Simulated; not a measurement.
Input and command of a plane-wave DFT calculation:

```yaml
crystal:
  lattice:
    - [8.0103882425, 0.0, 0.0]
    - [-4.0051941213, 6.9371997122, 0.0]
    - [0.0, 0.0, 22.0877841325]
  atoms:
    - { symbol: As, position: [0.5, 0.0, 0.3621911529] }
    - { symbol: As, position: [0.5, 0.5, 0.3621911529] }
    - { symbol: As, position: [0.0, 0.0, 0.3621911529] }
    - { symbol: As, position: [0.0, 0.5, 0.3621911529] }
    - { symbol: Al, position: [0.1666666667, 0.8333333333, 0.3992051341] }
    - { symbol: Al, position: [0.1666666667, 0.3333333333, 0.3992051341] }
    - { symbol: Al, position: [0.6666666667, 0.8333333333, 0.3992051341] }
    - { symbol: Al, position: [0.6666666667, 0.3333333333, 0.3992051341] }
    - { symbol: As, position: [0.6666666667, 0.8333333333, 0.5194688985] }
    - { symbol: As, position: [0.6666666667, 0.3333333333, 0.5194688985] }
    - { symbol: As, position: [0.1666666667, 0.8333333333, 0.5194688985] }
    - { symbol: As, position: [0.1666666667, 0.3333333333, 0.5194688985] }
    - { symbol: Al, position: [0.3333333333, 0.6666666667, 0.5449369451] }
    - { symbol: Al, position: [0.3333333333, 0.1666666667, 0.5449369451] }
    - { symbol: Al, position: [0.8333333333, 0.6666666667, 0.5449369451] }
    - { symbol: Al, position: [0.8333333333, 0.1666666667, 0.5449369451] }
    - { symbol: C, position: [0.1407024456, 0.9388719163, 0.6540470299] }
    - { symbol: C, position: [0.3353440977, 1.0721960915, 0.6540470299] }
    - { symbol: C, position: [0.4303616958, 0.9683710321, 0.6540470299] }
    - { symbol: "N", position: [0.3019003237, 0.7784042013, 0.6540470299] }
    - { symbol: C, position: [0.1253438084, 0.7594515674, 0.6540470299] }
    - { symbol: H, position: [0.0233587587, 0.9691351064, 0.6540470299] }
    - { symbol: H, position: [0.4004997451, 1.227461174, 0.6540470299] }
    - { symbol: H, position: [0.5850832739, 1.0285988358, 0.6540470299] }
    - { symbol: H, position: [0.3333333333, 0.6666666667, 0.6540470299] }
    - { symbol: H, position: [-0.0078037966, 0.6225073759, 0.6540470299] }
basis:
  ecutwfc: 420
kpoints:
  mp_grid: { grid: [2, 2, 1] }
hamiltonian:
  xc: pbe
  dispersion: d3bj
scf:
  occupations: { method: gaussian, width: 0.05 }
output:
  forces: true
  eigenvalues: true
  write_density: true
  write_potential: true
  elf: true
  volumetric_format: npy
relax:
  adjacent_minimum: "off"
  f_tol: 0.04
  max_steps: 100
  constraints: [{ sites: [0, 1, 2, 3, 4, 5, 6, 7] }]
efield:
  axis: 3
  dipole_correction: true
  ramp_width: 0.04
```

```bash
dft run input.yaml --threads 4 --pin off --max-ram 12288MiB --backend cpu --events-out ev --progress --plain --runs-dir out
```

Processor: Intel(R) Xeon(R) 6975P-C (Granite Rapids), 4 threads, on a host shared with other jobs.

Q: How long does it run, and how much memory does it take?

A: About 3.3 min on 4 threads of Intel(R) Xeon(R) 6975P-C (Granite Rapids) (shared host), peak memory 2.9 GiB. It solves 111 bands at 4 k points (the mesh reduced by the symmetry that the task leaves, which can be less than the crystal's) with about 24043 plane waves, in 216 SCF iterations over 30 ionic steps.
